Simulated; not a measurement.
Set up this calculation, as the native input.

* Task: relaxation of cell and atoms
* Functional: PBE
* Dispersion: D4
* Potentials or basis: built-in PAW
* Cutoff: 420 eV (not typed: the program's choice for these potentials)
* k mesh: 7 × 7 × 7
* Occupations: fermi-dirac, width 0.05 eV
* Spin: no spin polarisation

In2Pt (Damiaoite):

```xyz
3
Lattice="0.0000 3.1820 3.1820 3.1820 0.0000 3.1820 3.1820 3.1820 0.0000" Properties=species:S:1:pos:R:3 pbc="T T T"
Pt    0.0000    0.0000    0.0000
In    4.7730    4.7730    4.7730
In    1.5910    1.5910    1.5910
```

The input as run:

input.yaml

```yaml
crystal:
  lattice:
    - [0.0, 3.182, 3.182]
    - [3.182, 0.0, 3.182]
    - [3.182, 3.182, 0.0]
  atoms:
    - { symbol: Pt, position: [0.0, 0.0, 0.0] }
    - { symbol: In, position: [0.75, 0.75, 0.75] }
    - { symbol: In, position: [0.25, 0.25, 0.25] }
hamiltonian:
  xc: pbe
  pseudopotentials: { kind: paw }
  dispersion: d4
kpoints:
  mp_grid: { grid: [7, 7, 7] }
scf:
  occupations: { method: fermi_dirac, width: 0.05 }
output:
  forces: true
  stress: true
  eigenvalues: true
  write_density: true
  write_potential: true
  elf: true
  volumetric_format: npy
relax:
  f_tol: 0.01
  max_steps: 40
  cell: { stress_tol: 0.05 }
```

Potentials or basis: built-in PAW.

Launch:

```console
$ dft run input.yaml --threads 2 --pin off --max-ram 5632MiB --backend cpu --events-out ev --progress --plain --runs-dir out
```

Results of the run:

```
Relaxed volume                         : 21.89 Å³/atom
Relaxed cell                           : a = 4.528 Å, b = 4.528 Å, c = 4.528 Å, α = 60.00°, β = 60.00°, γ = 60.00°
Space group after relaxing (to 0.05 Å) : Fm-3m (No. 225)
Energy gained by relaxing              : 2.5 meV/atom
Ionic steps                            : 4
Pressure after relaxing                : 0.0 GPa
Band gap on the k mesh                 : none (metal or under the smearing width)
```

Caveat: the plane-wave basis is chosen anew once the cell has moved, so the energies of steps on either side of that aren't comparable; pairwise dispersion overbinds metals, which lowers pressure and volume.

Run time: 5.5 s on 2 threads of Arm Neoverse V2, on a shared host, peak memory 0.36 GiB.
